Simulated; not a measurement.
## Si: energy above lowest point and pressure against volume scale

Results calculated with an electronic-structure code, not measured. Free energy against uniform scaling of the volume at fixed shape and fractions; periodic cell, basis, potentials, k mesh and filling as listed.

The cell before it is scaled or strained (space group P6_3/mmc, No. 194):
```
Si
1.0
      2.4440     0.0000     0.0000
     -1.2220     2.1166     0.0000
      0.0000     0.0000     4.1520
Si
2
Direct
  0.33333 0.66667 0.25000
  0.66667 0.33333 0.75000
```

Settings of every row: functional PBE; dispersion none; potentials PAW; wave cutoff 500 eV; density cutoff 2000 eV; k mesh 13x13x7; k shift 0x0x0; occupations fermi dirac; smearing width 0.15 eV; spin none.

Limits: all rows lie far from zero pressure; coarse k mesh, up to 40 meV an atom off; minimum outside the range.

| row | volume scale | V (Å³/atom) | energy above lowest point (meV/atom) | pressure (GPa) |
| --- | --- | --- | --- | --- |
| 1 | 0.9 | 9.665 | 694.1 | 86.14 |
| 2 | 0.925 | 9.934 | 559.1 | 75.3 |
| 3 | 0.95 | 10.202 | 441.1 | 65.69 |
| 4 | 0.975 | 10.471 | ? | ? |
| 5 | 1 | 10.739 | 249.1 | 49.55 |
| 6 | 1.025 | 11.008 | 171.8 | 42.77 |
| 7 | 1.05 | 11.276 | 105.3 | 36.73 |
| 8 | 1.075 | 11.545 | 48.4 | 31.33 |
| 9 | 1.1 | 11.813 | 0 | 26.51 |

Question: what energy above lowest point and pressure should row 4 give?

Worked fit of energy above lowest point. Take u = (V_r/V)^(2/3) − 1 with V_r = 10.873 Å³ an atom, which is twice the finite (Eulerian) strain; such expansions in the strain, on which the Birch-Murnaghan equation of state is built, carry the rest volume and the bulk modulus. The shown rows have u = 0.08168, 0.06206, 0.04338, 0.0083, -0.00819, -0.02397, -0.03919, -0.05378. Least squares give energy above lowest point = 209.1 + 4698.6 × u + 15154 × u² meV/atom; a straight line predicts inner rows, each left out in turn, worse (root mean square 23 against 0.24 meV/atom). The rows lie off it by 0.1, 0.0, -0.3, 0.0, 0.2, 0.1, 0.2, -0.2. The withheld row has u = 0.02543, so the fit gives 209.1 + 4698.6 × (0.02543) + 15154 × (0.02543)² = 338.4 meV/atom.

The calculation gave 338.3 meV/atom. The fit lies 0.1 meV/atom (0.014 % of the column's range) above it, one unit of the last digit.

Worked fit of pressure. Take u = (V_r/V)^(2/3) − 1 with V_r = 10.873 Å³ an atom, which is twice the finite (Eulerian) strain; such expansions in the strain, on which the Birch-Murnaghan equation of state is built, carry the rest volume and the bulk modulus. The shown rows have u = 0.08168, 0.06206, 0.04338, 0.0083, -0.00819, -0.02397, -0.03919, -0.05378. Least squares give pressure = 46.074 + 411.34 × u + 918.8 × u² + 627 × u³ GPa; a parabola predicts inner rows, each left out in turn, worse (root mean square 0.049 against 0.01 GPa). The rows lie off it by 0.00, 0.01, -0.01, 0.00, 0.00, 0.00, 0.00, 0.00. The withheld row has u = 0.02543, so the fit gives 46.074 + 411.34 × (0.02543) + 918.8 × (0.02543)² + 627 × (0.02543)³ = 57.14 GPa.

The calculation gave 57.15 GPa. The fit lies 0.01 GPa (0.017 % of the column's range) below it, one unit of the last digit.

Timing: 9 timed runs behind this (inputs of 2 atoms) took 1.1 to 1.8 s of wall time each (median 1.5 s), on one thread of Intel Xeon at 2.3 GHz. The hosts were shared with other jobs. The program was a development build.
